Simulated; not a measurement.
# Donors, acceptors and traps in SnS₂ (P-3m1)

Plane-wave DFT, PBE, scalar-relativistic PAW potentials, cutoff 420 eV, no spin-orbit coupling; collinear spin where a cell may carry moments. Host SnS₂ (P-3m1), Kohn–Sham gap 1.53 eV. Supercells of the given numbers of host atoms, atoms relaxed at the host's cell, one site and start each; cells this small leave errors of tenths of an eV. Charged cells carry image-charge and alignment terms; levels count from the valence band top.

```csv
defect,host atoms,levels between neighbouring charges (eV)
Ir on a Sn site (a),36,"(+1/0) at the valence top, (0/-1) 0.50"
Se on a S site (d),27,"(+1/0) under the valence top, (0/-1) over the conduction bottom"
Zr on a Sn site (a),27,"(+1/0) under the valence top, (0/-1) at the conduction bottom"
Hf on a Sn site (a),48,"(+1/0) under the valence top, (0/-1) at the conduction bottom"
```

Which charge does each defect take with the Fermi level 0.1 eV inside either band edge, and what does it do to the carriers?

A charge q is lowest where E(q) + qE_F is least, so a level marks the Fermi energy at which two charges cost the same; where a level to a lower charge lies under the one before it, the charge between is skipped.
- Ir on a Sn site (a): 0 near the valence top, -1 near the conduction bottom; deep acceptor.
- Se on a S site (d): 0 near the valence top, 0 near the conduction bottom; neutral across this gap.
- Zr on a Sn site (a): 0 near the valence top, 0 near the conduction bottom; neutral across this gap.
- Hf on a Sn site (a): 0 near the valence top, 0 near the conduction bottom; neutral across this gap.

Only the charges computed compete, so others of either sign may be missing and a defect may be amphoteric. A level outside the gap means that the carrier costs less in a host band than on the defect. Shallow levels can't be resolved in cells this small, and a functional that widens the gap moves the band edges away from deep levels, so a level near an edge here may be deep in the real crystal.

Spin-orbit coupling, left out, matters for the members with heavy elements.

Cost: about 390 core-minutes for the runs cited, on Arm Neoverse V1, Intel Xeon Processor @ 2.50GHz (Skylake/Cascade Lake), Intel Xeon 6975P-C (Granite Rapids) and other processors (shared hosts).